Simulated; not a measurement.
**Two states of NiF₂**

```
Ni F
1.0
     4.60381    0.00000    0.00000
     0.00000    9.20762    0.00000
     0.00000    0.00000    3.05257
Ni F
4 8
Cartesian
  0.0000 0.0000 0.0000
  0.0000 4.6038 0.0000
  2.3019 2.3019 1.5263
  2.3019 6.9057 1.5263
  1.3904 1.3904 0.0000
  1.3904 5.9942 0.0000
  0.9116 3.6923 1.5263
  0.9116 8.2961 1.5263
  3.2135 3.2135 0.0000
  3.2135 7.8173 0.0000
  3.6923 0.9116 1.5263
  3.6923 5.5154 1.5263
```

Level: r2SCAN; 500 eV; 4×2×6 (shifted by 0, 0.5, 0.5 steps) mesh; gaussian occupations (width 0.0116 eV); the program, fixed geometry.

State A: Ni1 up, Ni2 down, Ni3 up, Ni4 down (collinear spin). State B: Ni1 down, Ni2 down, Ni3 up, Ni4 up (collinear spin).

Question: Compare the two self-consistent states.

Answer: State B is lower by 5.3 meV an atom at zero smearing.

```json
{"state": "A", "free energy (meV/atom)": "5.3", "largest moment in a small sphere (μB)": "1.71", "net moment (μB/cell)": "0.00", "gap on mesh (eV)": "3.01", "pressure (GPa)": "3.1", "largest force (eV/Å)": "0.12"}
{"state": "B", "free energy (meV/atom)": "0.0", "largest moment in a small sphere (μB)": "1.70", "net moment (μB/cell)": "0.00", "gap on mesh (eV)": "3.19", "pressure (GPa)": "2.9", "largest force (eV/Å)": "0.06"}
```

Origin: a database entry at a rescaled volume. Caveats: gaps of Fe, Co and Ni magnets come out low on these datasets; an odd or shifted mesh can miss the band edges, so this level's true gap may be smaller.

Timing: of two timed runs behind this (inputs of 12 atoms), the shorter took 1.7 min of wall time and the longer 3.3 min, on 2 threads (processor not recorded). The program was a development build.
